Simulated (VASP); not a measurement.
# TiS (P-6m2) in VASP: further runs

One crystal, TiS, is run at these levels: revPBE, PBEsol+U, RPBE+D3+U; tasks: optical spectrum, phonons, single point.

Everything below comes from runs of VASP 6.6.1. Logs are shortened: lines on timing, memory, paths and dates and some standing lists are left out, and cuts for length are marked.

## 1. The crystal as given

It takes space group P-6m2 (No. 187, hexagonal). Conventional cell: a = 3.267 Å, b = 3.267 Å, c = 3.217 Å, α = 90.00°, β = 90.00°, γ = 120.00°. Around Ti (site symmetry -6m2) lie 6 S at 2.48 Å. Around S (site symmetry -6m2) lie 6 Ti at 2.48 Å.

The cell comes from a database or a generator and needn't be the stable form of this composition.

## 2. Optical spectrum, revPBE (volume scaled by 1.04)

File INCAR:

```
ALGO = Fast
CSHIFT = 0.1
EDIFF = 1E-6
ENCUT = 520
GGA = RE
ISIF = 2
ISMEAR = -1
LASPH = T
LCHARG = F
LOPTICS = T
LREAL = F
LWAVE = F
NBANDS = 33
NEDOS = 1000
NELM = 60
PREC = Accurate
SIGMA = 0.02
```

File TiS.cif:

```cif
data_TiS
_cell_length_a 3.31016480
_cell_length_b 3.31016480
_cell_length_c 3.25939673
_cell_angle_alpha 90.00000000
_cell_angle_beta 90.00000000
_cell_angle_gamma 120.00000000
_space_group_name_H-M_alt 'P-6m2'
_space_group_name_Hall 'P -6 2'
_space_group_IT_number 187
loop_
_space_group_symop_operation_xyz
'x,y,z'
'-x+y,-x,-z'
'-y,x-y,z'
'x,y,-z'
'-x+y,-x,z'
'-y,x-y,-z'
'-y,-x,-z'
'x,x-y,z'
'-x+y,y,-z'
'-y,-x,z'
'x,x-y,-z'
'-x+y,y,z'
loop_
_atom_site_label
_atom_site_type_symbol
_atom_site_symmetry_multiplicity
_atom_site_Wyckoff_symbol
_atom_site_fract_x
_atom_site_fract_y
_atom_site_fract_z
_atom_site_occupancy
Ti1 Ti 1 e 0.6666666667 0.3333333333 0.0000000000 1
S1 S 1 b 0.0000000000 0.0000000000 0.5000000000 1
```

File KPOINTS:

```
k-points
0
Gamma
  9 9 8
```

File POSCAR:

```
Ti S 
 1.0000000000000000
     3.3101647999999999    0.0000000000000000    0.0000000000000000
    -1.6550823999999993    2.8666868075130356    0.0000000000000000
     0.0000000000000000    0.0000000000000000    3.2593967300000002
 Ti  S  
   1   1
Cartesian
  1.6550824001655082  0.9555622690754556  0.0000000000000000
  0.0000000000000000  0.0000000000000000  1.6296983650000001
```

Potentials or basis: VASP PAW PBE potentials, release 64 (Ti_sv, S).

On the command line:

```
ase convert -i cif -o vasp TiS.cif POSCAR
cat potpaw_PBE.64/Ti_sv/POTCAR potpaw_PBE.64/S/POTCAR > POTCAR
mpirun -np 1 vasp_std > vasp.out
```

OUTCAR:

```text
EDIFF = 1E-6
   ENCUT = 520
   GGA = RE
   ISIF = 2
   ISMEAR = -1
   LASPH = T
   LREAL = F
   NELM = 60
   PREC = Accurate

 ion  position               nearest neighbor table
   1  0.667  0.333  0.000-   2 2.51   2 2.51   2 2.51   2 2.51   2 2.51   2 2.51
   2  0.000  0.000  0.500-   1 2.51   1 2.51   1 2.51   1 2.51   1 2.51   1 2.51

  LATTYP: Found a hexagonal cell.
 ALAT       =     3.3101648000
 C/A-ratio  =     0.9846629781

  Lattice vectors:

 A1 = (   3.3101648000,   0.0000000000,   0.0000000000)
 A2 = (  -1.6550824000,   2.8666868075,   0.0000000000)
 A3 = (   0.0000000000,   0.0000000000,   3.2593967300)

Analysis of symmetry for initial positions (statically):
=====================================================================
 Subroutine PRICEL returns:
 Original cell was already a primitive cell.

 Routine SETGRP: Setting up the symmetry group for a
 hexagonal supercell.

 Subroutine GETGRP returns: Found 12 space group operations
 (whereof 12 operations were pure point group operations)
 out of a pool of 24 trial point group operations.

The static configuration has the point symmetry D_3h.

Analysis of symmetry for dynamics (positions and initial velocities):
=====================================================================
 Subroutine PRICEL returns:
 Original cell was already a primitive cell.

 Routine SETGRP: Setting up the symmetry group for a
 hexagonal supercell.

 Subroutine GETGRP returns: Found 12 space group operations
 (whereof 12 operations were pure point group operations)
 out of a pool of 24 trial point group operations.

The dynamic configuration has the point symmetry D_3h.

 Subroutine INISYM returns: Found 12 space group operations
 (whereof 12 operations are pure point group operations),
 and found     1 'primitive' translations

----------------------------------------------------------------------------------------

                                     Primitive cell

  volume of cell :      30.9291

  direct lattice vectors                    reciprocal lattice vectors
     3.310164800  0.000000000  0.000000000     0.302099763  0.174417379  0.000000000
    -1.655082400  2.866686808  0.000000000     0.000000000  0.348834758  0.000000000
     0.000000000  0.000000000  3.259396730     0.000000000  0.000000000  0.306805241

  length of vectors
     3.310164800  3.310164800  3.259396730     0.348834758  0.348834758  0.306805241

  position of ions in fractional coordinates (direct lattice)
     0.666666667  0.333333333  0.000000000
     0.000000000  0.000000000  0.500000000

  ion indices of the primitive-cell ions
   primitive index   ion index
                 1           1
                 2           2

----------------------------------------------------------------------------------------

 KPOINTS: k-points

Automatic generation of k-mesh.
 Grid dimensions read from file:
 generate k-points for:    9    9    8

 Generating k-lattice:

  Cartesian coordinates                     Fractional coordinates (reciprocal lattice)
[... 75 lines left out ...]
   ISMEAR =    -1;   SIGMA  =   0.02  broadening in eV -4-tet -1-fermi 0-gaus
   EFERMI_NEDOS =   21; number of points for ismear=-14 and -15
   IALGO  =     68    algorithm
   IMIX   =      4    mixing-type and parameters
     AMIX     =   0.40;   BMIX     =  1.00
     AMIX_MAG =   1.60;   BMIX_MAG =  1.00
  volume/ion in A,a.u.               =      15.46       104.36
  Fermi-wavevector in a.u.,A,eV,Ry     =   1.366816  2.582907 25.418203  1.868185
  Thomas-Fermi vector in A             =   2.492923
   LORBIT       =      0    0 simple, 1 ext, 2 COOP (PROOUT), +10 PAW based schemes
   GGA     = RE    functional components
   LHFCALC =     F    Hartree Fock is set to
   AEXX    =    0.0000 exact exchange contribution
   IVDW    =     0    specifies the selected vdW correction
   LEPSILON=     F    determine dielectric tensor
   LRPA    =     F    only Hartree local field effects (RPA)
 non-spin polarized calculation
 RMM-DIIS sequential band-by-band and
  energy-cutoff  :      520.00
  volume of cell :       30.93
 maximum number of plane-waves:       853
 NGX is ok and might be reduce to    28
   NGX = 13   NGY = 13   NGZ = 13

 number of electron      18.0000002 magnetization

 Free energy of the ion-electron system (eV)
  ---------------------------------------------------
  ext. energy  EPLUGINS =         0.00000000
  ---------------------------------------------------
  free energy    TOTEN  =       -14.19604799 eV

  energy without entropy =      -14.19577472  energy(sigma->0) =      -14.19591135

 E-fermi :   9.4872     XC(G=0): -11.4660

 val. band max:        9.4091676686   @ k =   0.0000   0.0000   0.5000
 cond. band min:       9.5193638811   @ k =   0.3333   0.3333   0.0000
 fundamental gap:      0.1101962125
 Fermi energy:         9.4872365060

 k-point     1 :       0.0000    0.0000    0.0000
  band No.  band energies     occupation
      1     -48.0090      2.00000
      2     -24.2742      2.00000
      3     -24.1049      2.00000
      4     -24.1049      2.00000
      5      -6.1100      2.00000
      6       6.3349      2.00000
[... 565 lines left out ...]
     20      24.6398      0.00000
     21      25.9242      0.00000

 [... further k-points ...]

 [bands above 21 left out]

------------------------ aborting loop because EDIFF is reached ----------------------------------------

  FORCE on cell =-STRESS in cart. coord.  units (eV):
  Direction    XX          YY          ZZ          XY          YZ          ZX
  --------------------------------------------------------------------------------------
  -------------------------------------------------------------------------------------
  Total       -0.4540168     -0.4540168     -0.6580703      0.0000000     -0.0000000      0.0000000
  in kB      -23.5188146    -23.5188146    -34.0891190      0.0000000     -0.0000000      0.0000000
  external PRESSURE =     -27.0422494 kB  Pullay stress =       0.0000000 kB

 VOLUME and BASIS-vectors are now :
 -----------------------------------------------------------------------------
  energy-cutoff  :      520.00
  volume of cell :       30.93
      direct lattice vectors                 reciprocal lattice vectors
     3.310164800  0.000000000  0.000000000     0.302099763  0.174417379  0.000000000
    -1.655082400  2.866686808  0.000000000     0.000000000  0.348834758  0.000000000
     0.000000000  0.000000000  3.259396730     0.000000000  0.000000000  0.306805241

 POSITION                                       TOTAL-FORCE (eV/Angst)
 -----------------------------------------------------------------------------------
      1.65508      0.95556      0.00000         0.000000      0.000000      0.000000
      0.00000      0.00000      1.62970        -0.000000      0.000000      0.000000
 -----------------------------------------------------------------------------------
    total drift:                               -0.000000      0.000000      0.000000

  FREE ENERGIE OF THE ION-ELECTRON SYSTEM (eV)
  ---------------------------------------------------
  free  energy   TOTEN  =       -14.1960479856 eV

  energy  without entropy=      -14.1957747150  energy(sigma->0) =      -14.19591135

 electrical conductivity sigma (Mega S m-1) (frequency dependency in vasprun.xml)
  --------------------------------------------------------------------------------------
         NaN         NaN         NaN
         NaN         NaN         NaN
         NaN         NaN         NaN

  frequency dependent IMAGINARY DIELECTRIC FUNCTION (independent particle, no local field effects) density-density
     E(ev)      X         Y         Z        XY        YZ        ZX
  --------------------------------------------------------------------------------------------------------------
     0.00000    -0.00001    -0.00001    -0.00001    -0.00000     0.00000    -0.00000
     1.15791    26.06955    26.06955     5.18506     0.00000    -0.00000     0.00000
     2.31581    13.02418    13.02418    24.66407     0.00000    -0.00000     0.00000
     3.47372    12.78450    12.78450     6.17596     0.00000     0.00000     0.00000
     4.63162     3.82986     3.82986    14.98870     0.00000    -0.00000     0.00000
     5.78953    10.93696    10.93696    13.67790     0.00000    -0.00000     0.00000
[... 92 lines left out ...]
   113.47473     0.00000     0.00000     0.00000    -0.00000    -0.00000     0.00000
   114.63264     0.00000     0.00000     0.00000    -0.00000    -0.00000     0.00000

  frequency dependent      REAL DIELECTRIC FUNCTION (independent particle, no local field effects) density-density
     E(ev)        X           Y           Z          XY          YZ          ZX
  --------------------------------------------------------------------------------------------------------------
     0.00000    48.28995    48.28995    62.11187     0.00000    -0.00000     0.00000
     1.15791    16.26792    16.26792    10.11929     0.00000     0.00000     0.00000
     2.31581     4.36135     4.36135     4.27431     0.00000     0.00000     0.00000
     3.47372     6.02714     6.02714     8.02733     0.00000     0.00000     0.00000
     4.63162     5.79157     5.79157    -0.74176     0.00000     0.00000     0.00000
     5.78953    -0.25028    -0.25028     0.25911    -0.00000    -0.00000     0.00000
[... 92 lines left out ...]
   113.47473     0.95340     0.95340     0.95297    -0.00000    -0.00000     0.00000
   114.63264     0.95440     0.95440     0.95397    -0.00000    -0.00000     0.00000

  frequency dependent IMAGINARY DIELECTRIC FUNCTION (independent particle, no local field effects) current-current
     E(ev)      X         Y         Z        XY        YZ        ZX
  --------------------------------------------------------------------------------------------------------------
     0.00000     1.43450     1.43450     0.04289     0.00000    -0.00000     0.00000
     1.15791    26.85564    26.85564     4.86772     0.00000    -0.00000    -0.00000
     2.31581    13.38627    13.38627    24.28277     0.00000    -0.00000    -0.00000
     3.47372    12.99901    12.99901     6.25322     0.00000     0.00000     0.00000
     4.63162     3.90737     3.90737    15.06271     0.00000     0.00000     0.00000
     5.78953    10.97489    10.97489    13.64694     0.00000    -0.00000    -0.00000
[... 92 lines left out ...]
   113.47473     0.00000     0.00000     0.00000     0.00000     0.00000     0.00000
   114.63264     0.00000     0.00000     0.00000     0.00000     0.00000     0.00000

  frequency dependent      REAL DIELECTRIC FUNCTION (independent particle, no local field effects) current-current
     E(ev)        X           Y           Z          XY          YZ          ZX
  --------------------------------------------------------------------------------------------------------------
     0.00000    41.42719    41.42719    53.17381     0.00000     0.00000     0.00000
     1.15791    11.55251    11.55251     7.43151     0.00000    -0.00000     0.00000
     2.31581     2.99347     2.99347     2.18808     0.00000     0.00000    -0.00000
     3.47372     5.40390     5.40390     7.62476     0.00000     0.00000    -0.00000
     4.63162     5.47904     5.47904    -1.37088     0.00000    -0.00000     0.00000
     5.78953    -0.58614    -0.58614    -0.12620    -0.00000    -0.00000    -0.00000
[... 92 lines left out ...]
   113.47473     0.95343     0.95343     0.95299    -0.00000    -0.00000     0.00000
   114.63264     0.95443     0.95443     0.95399    -0.00000    -0.00000     0.00000
```

Run time: 30 s. Hardware: 1 thread of Intel Xeon 6975P-C (Granite Rapids), shared host; peak memory 0.22 GiB.

What came out:

```yaml
Free_energy: -14.1960 eV
Pressure: -2.7 GPa
Band_gap_on_the_k_mesh: none (metal or under the smearing width)
```

Levels at points of the mesh, in eV from the Fermi level:
| k point | band 7 | band 8 | band 9 | band 10 | band 11 | band 12 |
| --- | --- | --- | --- | --- | --- | --- |
| (0.00, 0.00, 0.00) | -3.15 | -2.82 | -2.05 | 1.19 | 1.19 | 2.40 |
| (0.00, 0.00, 0.50) | -2.64 | -2.64 | -0.08 | -0.08 | 1.53 | 1.72 |

Dielectric function (mean over the directions given):
```
energy (eV)  real part  imaginary part
       0.35      44.62           78.06
       0.93      26.98           40.26
       1.62      13.43           22.92
       2.32       4.33           16.90
       3.01       1.12           14.59
       3.71       3.90           10.76
       4.28       3.56           10.54
       4.98       2.23            8.38
       5.67       0.81           10.14
       6.37      -0.62            6.20
       7.06      -1.66            6.13
       7.76      -1.26            5.24
       8.34      -1.61            5.71
       9.03      -0.77            5.01
       9.73       0.84            2.52
      10.42      -0.26            7.18
      11.12      -1.22            5.90
      11.81      -2.07            3.63
      12.39      -1.57            2.26
      13.08      -1.61            1.99
      13.78      -1.50            0.96
      14.47      -1.50            1.05
      15.17      -0.86            1.77
      15.86      -1.16            0.87
      16.44      -1.00            0.78
      17.14      -0.80            0.45
      17.83      -0.58            0.90
      18.53      -0.44            0.35
      19.22      -0.31            0.38
      19.92      -0.16            0.10
```

Caveat: spectra need much finer meshes, so this one isn't converged; independent-particle spectra lack excitons; the intraband (Drude) part of a metal's response may be missing; the PAW data sets were made with another functional, which shifts forces and pressure a little.

(Continued in part 2 of 2.)
